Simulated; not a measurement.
The system is P.

```
P
1.0
     1.72573    0.99635    3.12968
    -1.72573    0.99635    3.12968
     0.00000   -1.99270    3.12968
P
2
Cartesian
  0.0000 0.0000 7.2570
  0.0000 0.0000 2.1321
```

This isn't the form of P at room conditions, which is orthorhombic.

Base run:

* Program: an electronic-structure code
* Functional: PBEsol
* Potentials or basis: all-electron LAPW, scalar-relativistic
* Cutoff: 220 eV
* Density cutoff: 879 eV
* Basis error allowed: 0.001 eV/atom
* k mesh: 9 × 9 × 9
* Occupations: fermi-dirac, width 0.05 eV
* Spin: no spin polarisation

Its results: pressure -1.8 GPa; largest force 0.263 eV/Å.

Question: After a change of settings the same cell gave: pressure -3.0 GPa; largest force 0.188 eV/Å. Which change was it?
A. occupations from fermi-dirac, width 0.05 eV to gaussian, width 0.1 eV
B. functional from PBEsol to LDA
C. potentials or basis from all-electron LAPW, scalar-relativistic to all-electron PAW datasets made for the crystal
D. k mesh from 9 × 9 × 9 to 5 × 5 × 5; occupations from fermi-dirac, width 0.05 eV to fermi-dirac, width 0.03 eV

Answer: B.

LDA binds more tightly than PBEsol, so the same cell stands under less pressure.

Not every run made on this cell is shown here.

Run times: 9 timed runs behind this (inputs of 2 atoms) took 1.4 to 79 s of wall time each (median 8.1 s), on 1 to 2 threads of various AMD EPYC, Arm Neoverse and Intel Xeon processors. The hosts were shared with other jobs. The program was a development build.
